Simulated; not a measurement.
Crystal: AgI (Iodargyrite).

```
I Ag
1.0
     4.59000    0.00000    0.00000
    -2.29500    3.97506    0.00000
     0.00000    0.00000    7.52000
I Ag
2 2
Direct
  0.33333 0.66667 0.50000
  0.66667 0.33333 0.00000
  0.33333 0.66667 0.13000
  0.66667 0.33333 0.63000
```

Base run:

```yaml
Program: an electronic-structure code
Functional: LDA
Potentials_or_basis: all-electron LAPW, scalar-relativistic
Cutoff: 236 eV (chosen from the basis error)
Basis_error_allowed: 0.002 eV/atom
k_mesh: 7 × 7 × 4
Occupations: fermi-dirac, width 0.05 eV
Spin: no spin polarisation
```

Its results: band gap on the k mesh 1.09 eV, direct; pressure -2.4 GPa; largest force 0.077 eV/Å.

Task: After a change of settings the same cell gave: band gap on the k mesh 1.38 eV, direct; pressure 1.8 GPa; largest force 0.082 eV/Å. Which change was it?
A. functional from LDA to PBE
B. functional from LDA to PBEsol
C. functional from LDA to r2SCAN

Result: A.

PBE binds less tightly than LDA, so the same cell stands under more pressure.

Caveats: spin-orbit coupling is left out, which moves the levels of the heavy elements.

Wall times with 4 atoms in the input: LDA band structure, 46 s; PBEsol band structure, 48 s; PBE band structure, 48 s; r2SCAN band structure, 49 s. They ran on 2 threads of Arm Neoverse V2. Each time covers all that its run computed. The hosts were shared, and the program was a development build.
